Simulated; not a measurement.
**Calculated field gradients at the nuclei for LiP5**

The cell is a computed structure from the Materials Project (it need not be an observed phase), atoms as given.

Space group Pna2_1 (No. 33); a = 10.4935, b = 6.6687, c = 6.5738 Å.

```csv
site,Wyckoff,site symmetry,x,y,z
Li,4a,1,0.9222,0.4556,0.0559
P5,4a,1,0.9151,0.9167,0.4259
P9,4a,1,0.9073,0.9037,0.9094
P13,4a,1,0.1918,0.9221,0.1672
P17,4a,1,0.3089,0.4475,0.1672
P21,4a,1,0.1307,0.6110,0.1834
```

One atom of each set is listed.

Computed with an electronic-structure code: DFT, r2SCAN, plane waves and PAW, scalar-relativistic, 500 eV cutoff, Γ-centred 3×5×5 k-points, Fermi–Dirac smearing 0.05 eV.

C_Q = eQV_zz/h, which is 24.18 MHz for Q = 1 b and V_zz = 10²¹ V/m²; η = (V_xx − V_yy)/V_zz.

⁶Li: I = 1, Q = -0.8080 mb. Q values from Pyykkö, Mol. Phys. 116, 1328 (2018).

```csv
site,atoms,first shell,"V_xx, V_yy, V_zz (10²¹ V/m²)",η,C_Q (MHz)
Li,4,3 P at 2.55–2.65 Å; also 3 P at 3.03–3.14 Å,"-0.024, -0.11, 0.13",0.64,-0.003
P5,4,3 P at 2.22–2.23 Å; also 1 Li at 3.13 Å,"3.58, 4.18, -7.76",0.08,–
P9,4,3 P at 2.22–2.23 Å; also 1 Li at 3.14 Å,"3.46, 4.01, -7.46",0.07,–
P13,4,"3 P at 2.17–2.23 Å, 1 Li at 2.65 Å","4.31, 5.28, -9.58",0.10,–
P17,4,3 P at 2.17–2.23 Å; also 1 Li at 3.03 Å,"3.67, 4.85, -8.53",0.14,–
P21,4,"2 P at 2.17 Å, 2 Li at 2.55–2.56 Å","1.01, 10.94, -11.95",0.83,–
```

The structure holds P–P bonds (2.22 Å). At Li, P5, P9 and P17 V_zz stands upright on the plane through its three neighbours (within 8°) in each case.

P has no stable isotope with a ground-state quadrupole moment in the table, so no C_Q is given.

With these PAW files V_zz is typically within 2 to 3 % of all-electron values, but misses above 10 % occur on Li.

The run took 2.8 min of wall time (2.8 min of CPU time) and 1.5 GiB at its peak, on 1 thread of Arm Neoverse V2 (aarch64; 8 cores open to the job, memory cap 2.5 GiB, no GPU), a shared host with a load of 0.2 a core.
